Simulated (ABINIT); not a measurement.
Here is an ABINIT 10.8.3 (patched build) calculation.

Contents of run.abi:

```
# Pseudopotentials
pp_dirpath "./"
pseudos "Ga.upf, P.upf"

# Structure
acell 3*1.0 Angstrom
rprim
     3.8417188846     0.0000000000     0.0000000000
    -1.9208594423     3.3270261483     0.0000000000
     0.0000000000     0.0000000000     6.3329327300
ntypat 2
znucl 31 15
natom 4
typat 1 1 2 2
xcart
    -0.0000000002     2.2180174323     0.0003450815
     1.9208594425     1.1090087160     3.1668114465
    -0.0000000002     2.2180174323     2.3681717595
     1.9208594425     1.1090087160     5.5346381245 Angstrom

# Plane-wave basis
ecut 40.0

# k points
kptopt 1
ngkpt 6 6 3
nshiftk 1
shiftk 0.0 0.0 0.0

# Exchange and correlation
ixc 11

# Bands and occupations
nband 22
occopt 3
tsmear 0.05 eV

# SCF cycle
nstep 100
tolvrs 1.0e-10

# Output
iomode 3
prtwf 0
prteig 0
prtebands 0
enunit 1
prtden 1
prtvha 1
prtvclmb 1
prtpot 1
prtelf 1
```

Potentials or basis: PseudoDojo NC SR PBE v0.4.1 standard.

Command:

```console
$ abinit run.abi > log 2>&1
```

Problem. Predict the largest force.

Solution. 0.006 eV/Å.

Problem. Predict the band gap on the k mesh.

Solution. 1.36 eV, direct.

Forces on the atoms (eV/Å):
```
Ga   0.000  0.000  0.006
Ga   0.000  0.000  0.006
P    0.000  0.000 -0.006
P    0.000  0.000 -0.006
```

Caveat: an odd mesh through Γ misses points on the zone boundary, where band edges often lie.

Time and hardware: the PBE single point behind this (4 atoms in its input) took 96 s on one thread of Intel Xeon Platinum 8375C (Ice Lake). The host was shared, so the time is rough.
